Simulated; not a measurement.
# MnGa4: the effect of target pressure

MnGa4:

```
Ga Mn
1.0
    -2.77186    2.77186    2.77186
     2.77186   -2.77186    2.77186
     2.77186    2.77186   -2.77186
Ga Mn
4 1
Direct
  0.50000 0.50000 0.50000
  0.50000 0.00000 0.00000
  0.00000 0.50000 0.00000
  0.00000 0.00000 0.50000
  0.00000 0.00000 0.00000
```

The cell is a database's computed one.

Alike in all runs:

| Property | Result |
| --- | --- |
| Program | unnamed code |
| Task | relaxation of cell and atoms |
| Functional | PBEsol |
| Potentials or basis | built-in PAW |
| Cutoff | 420 eV (not typed: the program's choice for these potentials) |
| k mesh | 7 × 7 × 7 |
| Occupations | fermi-dirac, width 0.05 eV |
| Spin | collinear spin, ferromagnetic start |
| Starting moments | [0.0, 0.0, 0.0, 0.0, 4.0] μB |

Each run relaxes the cell or the atoms first.

```tsv
target pressure	relaxed volume (Å³/atom)	moment (μB)
0 GPa	16.73	0.54
2 GPa	16.42	0.53
5 GPa	16.03	0.52
10 GPa	15.46	0.50
20 GPa	?	?
30 GPa	13.89	0.40
```

Task: What does the run with target pressure 20 GPa give?

Result: Relaxed volume 14.57 Å³/atom; moment 0.45 μB.

Worked out: In Murnaghan's law V^(-B') rises as a straight line in P. The other rows fit best with B' = 4.1, V0 = 16.72 Å³/atom and B0 = 108 GPa, which gives 14.57 Å³/atom at 20 GPa, against the run's 14.57. A straight line through the other rows of the moment, of slope -0.00468 μB per GPa, gives 0.45 μB, against the run's 0.45.

Caveats: the plane-wave basis is chosen anew once the cell has moved, so the energies of steps on either side of that aren't comparable; the moment fell far below its start of 4 μB, so a state of higher moment may lie lower in energy; the PAW data sets come from PBE, with cores solved anew for the run's functional, which leaves a small shift of forces and pressure; the volume moved by over 15 % (some runs); the starting moments weren't kept (some runs).

Run times: 6 timed runs behind this (PBEsol cell relaxation; inputs of 5 atoms) needed 63 s to 1.9 min of wall time each (median 81 s), on one thread of Intel Xeon at 2.3 GHz. Launch command: `dft run input.yaml --threads 1 --pin off --max-ram 3584MiB --backend cpu --events-out ev --progress --plain --runs-dir out`. The hosts were shared, and the program was a development build.
